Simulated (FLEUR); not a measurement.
# MoP (P-6m2) in FLEUR: notebook, part 2 of 2

FLEUR MaX-R8.1 (later development tree). Earlier steps stand in the parts before.

### Step 3. Equation of state, LDA, 13.49 Å³/atom (volume scaled by 0.94)

Changes to inp.xml since step 2:

```diff
@@ -6,3 +6,3 @@
    <calculationSetup>
-      <cutoffs Kmax="5.33" Gmax="16.5" GmaxXC="16.5" numbands="0"/>
+      <cutoffs Kmax="5.51" Gmax="17.1" GmaxXC="17.1" numbands="0"/>
       <scfLoop itmax="60" minDistance="0.00001" maxIterBroyd="15" imix="Anderson" alpha="0.05" precondParam="0.0" spinf="2.0" sdNocoIR="T"/>
@@ -24,3 +24,3 @@
       <xi:include xmlns:xi="http://www.w3.org/2001/XInclude" href="sym.xml"> </xi:include>
-      <bulkLattice scale="1.0">
+      <bulkLattice scale="0.9795861087">
          <bravaisMatrix>
@@ -34,3 +34,3 @@
       <species name="Molybdenum (Mo)" element="Mo" atomicNumber="42">
-         <mtSphere radius="2.45" gridPoints="811" logIncrement="0.016"/>
+         <mtSphere radius="2.38" gridPoints="811" logIncrement="0.016"/>
          <atomicCutoffs lmax="10" lnonsphr="8"/>
@@ -51,3 +51,3 @@
       <species name="Phosphorous (P)" element="P" atomicNumber="15">
-         <mtSphere radius="1.84" gridPoints="609" logIncrement="0.019"/>
+         <mtSphere radius="1.78" gridPoints="609" logIncrement="0.019"/>
          <atomicCutoffs lmax="8" lnonsphr="6"/>
```

Potentials or basis: all-electron, FLAPW.

Command:

```bash
> inpgen -f crystal.txt -profile fastHighL
> # inp.xml edited to the form shown
> fleur_MPI
```

The log of the run:

```text
Welcome to FLEUR        (www.flapw.de)
      MaX-Release 8.1          (www.max-centre.eu)

 ========== k-point set info ==========
 Selected k-point list: default-1
 k-point list type: mesh
 10 x 10 x 8
 Number of k points: 70

 ------------Calculation Setup---------------------------
 Number of MPI-tasks      :            1
 Number of PE/node        :            1
 Number of OMP-threads    :            1
 Most efficient MPI parallelization for:
           1           2           5           7          10          14          35          70
 Additional eigenvalue parallelization possible
 Number of basis functions:          597
 --------------------------------------------------------
 Iteration:     1   Distance:      15.93496804 me/bohr^3
 Iteration:     2   Distance:      13.75920846 me/bohr^3
 Iteration:     3   Distance:       6.02545554 me/bohr^3
 Iteration:     4   Distance:       5.70130282 me/bohr^3
 Iteration:     5   Distance:       1.39072555 me/bohr^3
 Iteration:     6   Distance:       0.96548558 me/bohr^3
 Iteration:     7   Distance:       0.11475622 me/bohr^3
 Iteration:     8   Distance:       0.02751065 me/bohr^3
 Iteration:     9   Distance:       0.02526664 me/bohr^3
 Iteration:    10   Distance:       0.00358334 me/bohr^3
 Iteration:    11   Distance:       0.00199874 me/bohr^3
 Iteration:    12   Distance:       0.00080620 me/bohr^3
 Iteration:    13   Distance:       0.00006073 me/bohr^3
 Iteration:    14   Distance:       0.00004484 me/bohr^3
 Iteration:    15   Distance:       0.00000917 me/bohr^3

 ********************************************************************
 Run finished successfully
 Stop message:
   all done
 ********************************************************************
```

out.xml (last iteration):

```text
<iteration numberForCurrentRun="   15" overallNumber="   15">
         <energyParameters units="Htr">
            <atomicEP atomType="1" spin="1" branch="5s" branchLowest="-1.60" branchHighest="2.71" value="0.3483986902"/>
            <atomicEP atomType="1" spin="1" branch="5p" branchLowest="-0.59" branchHighest="3.42" value="0.4622310203"/>
            <atomicEP atomType="1" spin="1" branch="4d" branchLowest="-7.41" branchHighest="0.97" value="0.4797875077"/>
            <atomicEP atomType="1" spin="1" branch="4f" branchLowest="-9.99" branchHighest="2.59" value="0.7285150320"/>
[... 107 lines left out ...]
            </atomTypeDependentContributions>
            <tkbTimesEntropy value="0.0001321035"/>
            <freeEnergy value="-4386.5249258857"/>
            <extrapolationTo0K value="-4386.5248598339"/>
         </totalEnergy>
         <densityConvergence units="me/bohr^3">
            <chargeDensity spin="1" distance="0.0000091671"/>
         </densityConvergence>
      </iteration>
```

Results:

```yaml
Free_energy: -119363.4240 eV
Band_gap_on_the_k_mesh: none (metal or under the smearing width)
Valence_electrons_inside_the_program's_atomic_spheres: Mo 12.13; P 8.22 (radii Mo 2.38, P 1.78 bohr)
```

### Step 4. Equation of state, LDA, 13.78 Å³/atom (volume scaled by 0.96)

Changes to inp.xml since step 3:

```diff
@@ -24,3 +24,3 @@
       <xi:include xmlns:xi="http://www.w3.org/2001/XInclude" href="sym.xml"> </xi:include>
-      <bulkLattice scale="0.9795861087">
+      <bulkLattice scale="0.9864848297">
          <bravaisMatrix>
```

Command:

```bash
> inpgen -f crystal.txt -profile fastHighL
> # inp.xml edited to the form shown
> fleur_MPI
```

It converged, with:

```yaml
Free_energy: -119363.4429 eV
Band_gap_on_the_k_mesh: none (metal or under the smearing width)
Valence_electrons_inside_the_program's_atomic_spheres: Mo 12.08; P 8.20 (radii Mo 2.38, P 1.78 bohr)
```

### Step 5. Equation of state, LDA, 14.35 Å³/atom

Changes to inp.xml since step 4:

```diff
@@ -24,3 +24,3 @@
       <xi:include xmlns:xi="http://www.w3.org/2001/XInclude" href="sym.xml"> </xi:include>
-      <bulkLattice scale="0.9864848297">
+      <bulkLattice scale="1.0000000000">
          <bravaisMatrix>
```

Command:

```bash
> inpgen -f crystal.txt -profile fastHighL
> # inp.xml edited to the form shown
> fleur_MPI
```

The run converged. Its results:

```
Free energy                                           : -119363.4238 eV
Band gap on the k mesh                                : none (metal or under the smearing width)
Valence electrons inside the program's atomic spheres : Mo 12.00; P 8.17 (radii Mo 2.38, P 1.78 bohr)
```

### Step 6. Equation of state, LDA, 14.93 Å³/atom (volume scaled by 1.04)

Changes to inp.xml since step 5:

```diff
@@ -24,3 +24,3 @@
       <xi:include xmlns:xi="http://www.w3.org/2001/XInclude" href="sym.xml"> </xi:include>
-      <bulkLattice scale="1.0000000000">
+      <bulkLattice scale="1.0131594038">
          <bravaisMatrix>
```

Potentials or basis: all-electron, FLAPW.

Command:

```bash
> inpgen -f crystal.txt -profile fastHighL
> # inp.xml edited to the form shown
> fleur_MPI
```

The run converged. Its results:

* Free energy: -119363.3418 eV
* Band gap on the k mesh: none (metal or under the smearing width)
* Valence electrons inside the program's atomic spheres: Mo 11.93; P 8.14 (radii Mo 2.38, P 1.78 bohr)

### Step 7. Equation of state, LDA, 15.21 Å³/atom (volume scaled by 1.06)

Changes to inp.xml since step 6:

```diff
@@ -24,3 +24,3 @@
       <xi:include xmlns:xi="http://www.w3.org/2001/XInclude" href="sym.xml"> </xi:include>
-      <bulkLattice scale="1.0131594038">
+      <bulkLattice scale="1.0196128224">
          <bravaisMatrix>
```

Command:

```bash
> inpgen -f crystal.txt -profile fastHighL
> # inp.xml edited to the form shown
> fleur_MPI
```

The run converged. Its results:

* Free energy: -119363.2813 eV
* Band gap on the k mesh: none (metal or under the smearing width)
* Valence electrons inside the program's atomic spheres: Mo 11.89; P 8.13 (radii Mo 2.38, P 1.78 bohr)

### Step 8. Equation of state, LDA

No new run: the results of the series are fitted here.

What came out:

```yaml
Equilibrium_volume: 13.91 Å³/atom
Bulk_modulus_at_fixed_shape_and_positions: 252 GPa
Pressure_derivative_of_the_bulk_modulus: "4.4 (rough: it moves with the points fitted)"
```

Energy against volume, from the lowest point:
| volume (Å³/atom) | energy (meV/atom) |
| --- | --- |
| 13.492 | 9.42 |
| 13.779 | 0.00 |
| 14.353 | 9.53 |
| 14.927 | 50.52 |
| 15.214 | 80.78 |

Caveat: the cell was scaled at fixed shape and fractional positions, which overstates the stiffness of a crystal with free parameters, most of all of layers and chains.
